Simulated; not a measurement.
Method: DFT r2SCAN, scalar-relativistic, plane waves, PAW.

Structure of NbAgO3:

```
CELL_PARAMETERS angstrom
3.96096 0.00000 0.00000
0.00000 3.96096 0.00000
0.00000 0.00000 3.96096
ATOMIC_POSITIONS crystal
Nb 0.00000 0.00000 0.00000
Ag 0.50000 0.50000 0.50000
O 0.50000 0.00000 0.00000
O 0.00000 0.50000 0.00000
O 0.00000 0.00000 0.50000
```

Settings: cutoff 500 eV, Γ-centred mesh 8×8×8 on the computed 5-atom cell, Gaussian smearing of 0.02 eV; no spin polarisation.

Levels along Γ–X–M–Γ–R–X | R–M, in eV from a zero inside the gap, sorted by energy at each point. Points in fractions of the primitive reciprocal vectors: Γ (0.000 0.000 0.000), X (0.000 0.500 0.000), M (0.500 0.500 0.000), R (0.500 0.500 0.500).
| point | k (1/Å, with 2π) | band 22 | band 23 | band 24 | band 25 | band 26 | band 27 | band 28 |
| --- | --- | --- | --- | --- | --- | --- | --- | --- |
| Γ | 0.000 | -2.40 | -2.07 | -2.07 | -2.07 | 1.05 | 1.05 | 1.05 |
| - | 0.397 | -2.32 | -1.54 | -1.52 | -1.52 | 0.98 | 2.33 | 2.33 |
| X | 0.793 | -2.29 | -1.16 | -1.09 | -1.09 | 0.90 | 3.49 | 3.49 |
| - | 1.190 | -1.90 | -1.65 | -1.38 | -1.20 | 2.30 | 3.51 | 3.85 |
| M | 1.586 | -2.19 | -1.48 | -1.48 | -0.90 | 3.52 | 3.52 | 4.53 |
| - | 2.147 | -1.99 | -1.63 | -1.58 | -1.44 | 2.27 | 2.36 | 2.79 |
| Γ | 2.708 | -2.40 | -2.07 | -2.07 | -2.07 | 1.05 | 1.05 | 1.05 |
| - | 3.395 | -2.10 | -1.86 | -1.13 | -1.13 | 2.54 | 3.15 | 3.15 |
| R | 4.082 | -2.19 | -1.26 | -1.26 | -1.26 | 3.28 | 4.68 | 4.68 |
| - | 4.643 | -1.98 | -1.34 | -1.25 | -1.16 | 2.99 | 3.71 | 4.07 |
| X | 5.203 | -2.29 | -1.16 | -1.09 | -1.09 | 0.90 | 3.49 | 3.49 |
| R | 5.203 | -2.19 | -1.26 | -1.26 | -1.26 | 3.28 | 4.68 | 4.68 |
| - | 5.600 | -2.18 | -1.28 | -1.28 | -1.06 | 3.96 | 3.96 | 4.03 |
| M | 5.997 | -2.19 | -1.48 | -1.48 | -0.90 | 3.52 | 3.52 | 4.53 |

Symmetry holds off the tilts and polar distortions that many cubic perovskites undergo.

Cost: 1 run of about 1.2 core-minutes, on AMD EPYC 7R43 (Zen 3) (shared hosts).